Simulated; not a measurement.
Runs of the program on CaF2 (Fluorite). Symmetry: Fm-3m, No. 225, cubic system. Conventional cell: a = 5.462 Å, b = 5.462 Å, c = 5.462 Å, α = 90.00°, β = 90.00°, γ = 90.00°. Ca (site symmetry m-3m) has 8 F at 2.37 Å as nearest neighbours. F (site symmetry -43m) is surrounded by 4 Ca at 2.37 Å.

| task | level | cell | k mesh | cutoff (eV) | smearing | points for each segment of the path | atoms under strain | mesh quality | gap on the mesh (eV) | pressure (GPa) | relaxed volume (Å³/atom) |
| --- | --- | --- | --- | --- | --- | --- | --- | --- | --- | --- | --- |
| relaxation of cell and atoms | revPBE+D3(BJ) | relaxed | 8 × 8 × 8 | 420 | fermi-dirac 0.05 eV | - | - | not flagged | 7.45 | 0.0 | 13.90 |
| relaxation of cell and atoms | BLYP+D4 | relaxed | 8 × 8 × 8 | 420 | fermi-dirac 0.05 eV | - | - | not flagged | 7.28 | 0.0 | (c) |
| band structure | r2SCANh | as given | 4 × 4 × 4 | 500 | fermi-dirac 0.05 eV | 4 | - | coarse | 8.97 | -1.5 | - |
| relaxation of cell and atoms | BLYP+D3(BJ) | relaxed | 8 × 8 × 8 | 420 | fermi-dirac 0.05 eV | - | - | not flagged | 7.40 | 0.0 | 13.58 |
| band structure | r2SCAN50 | as given | 4 × 4 × 4 | 500 | fermi-dirac 0.05 eV | 4 | - | coarse | 13.15 | -3.0 | - |
| elastic constants | LDA | as given | 6 × 6 × 6 | 420 | fixed | - | relaxed | not flagged | 6.93 | (a) | - |
| Born charges and dielectric tensor | LDA | as given | 8 × 8 × 8 | 420 | fixed | - | - | not flagged | 6.93 | - | - |
| relaxation of cell and atoms | revPBE+D4 | relaxed | 8 × 8 × 8 | 420 | fermi-dirac 0.05 eV | - | - | not flagged | 7.37 | 0.0 | (b) |
| phonons | LDA | as given | 6 × 6 × 6 | 420 | fixed | - | - | not flagged | 6.93 | - | - |

Alike in all rows: potentials or basis built-in PAW; no spin polarisation.

Task: Fill in the values left out.

Result: (a) -6.5; (b) 14.08; (c) 13.85.

Caveats: some runs use coarse meshes; the PAW data sets come from PBE, with cores solved anew for the run's functional, which leaves a small shift of forces and pressure; the plane-wave basis is chosen anew once the cell has moved, so the energies of steps on either side of that aren't comparable (some runs); the thresholds are loose for stress (some runs); the cell is more than 3 GPa from zero pressure, which shifts response properties (some runs).

A k mesh can miss the band edges.

Runs at the PBE level aren't shown here.

Run times: 9 timed runs behind this needed 1.4 to 71 s of wall time each (median 5.7 s), on 2 threads of Arm Neoverse V1. Of these: BLYP+D3(BJ) cell relaxation, 1.4 s; revPBE+D3(BJ) cell relaxation, 3.8 s; revPBE+D4 cell relaxation, 5.2 s; LDA elastic-constant run, 5.7 s; r2SCANh band structure, 69 s; r2SCAN50 band structure, 71 s. Launch command: `dft run input.yaml --threads 2 --pin off --max-ram 5632MiB --backend cpu --events-out ev --progress --plain --runs-dir out`. The times give a sense of scale, and aren't a controlled comparison. The hosts were shared, and the program was a development build.
